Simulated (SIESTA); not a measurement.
TiAu:

```
CELL_PARAMETERS angstrom
2.98648 0.00000 0.00000
-1.49324 2.58636 0.00000
0.00000 0.00000 4.55402
ATOMIC_POSITIONS crystal
Au 0.33333 0.66667 0.50000
Ti 0.00000 0.00000 0.00000
```

Measurements of this composition are mostly on another form, of space group No. 51.

```yaml
Program: SIESTA 5.4.2
Task: relaxation of cell and atoms
Functional: PBEsol
Potentials_or_basis: PseudoDojo 0.4 standard (PBEsol files)
Basis: DZP (energy shift 0.003 Ry; two zetas on semicore shells)
Grid_cutoff: 1200 Ry
Energy_shift: 0.003 Ry
k_mesh: 8 × 8 × 4
Occupations: fermi-dirac, width 0.05 eV
Spin: no spin polarisation
```

At the start: pressure -6.8 GPa; volume 17.59 Å³/atom.

How do energy, volume and symmetry change on relaxing?

Over 13 steps the energy falls by 27.3 meV/atom and the volume is 16.57 Å³/atom (-5.8 %); space group P-6m2 (No. 187, to 0.05 Å).

The path:
```tsv
step	energy change (eV)	largest force (eV/Å)	pressure (GPa)	volume (Å³)
1	0.0000	0.0000	-6.82	35.18
2	-0.0054	0.0000	-6.42	35.05
3	-0.0438	0.0000	0.69	33.21
4	-0.0045	0.0000	-6.60	35.08
5	-0.0403	0.0000	2.62	32.81
6	-0.0404	0.0000	1.54	33.07
7	-0.0491	0.0000	-2.72	33.75
8	-0.0546	0.0000	0.31	33.06
9	-0.0539	0.0000	-0.51	33.27
10	-0.0547	0.0000	0.25	33.08
11	-0.0545	0.0000	-0.13	33.17
12	-0.0547	0.0000	0.04	33.12
13	-0.0546	0.0000	-0.02	33.14
```

Final structure:
```
Au Ti
1.0
     2.88309   -0.00001    0.00000
    -1.44155    2.49682    0.00000
     0.00000    0.00000    4.60373
Au Ti
1 1
Direct
  0.33333 0.66667 0.50000
  0.00000 0.00000 0.00000
```

Caveat: short orbitals over semicore shells can move pressures by several GPa; the basis of atomic orbitals isn't converged, which shifts pressures, moduli and gaps.

Time and hardware: the PBEsol cell relaxation behind this (2 atoms in its input) needed 11 min of wall time on one thread of Arm Neoverse V2. The command was `siesta < TiAu.fdf > TiAu.out 2>&1`. The host was shared with other jobs, which can slow a run.
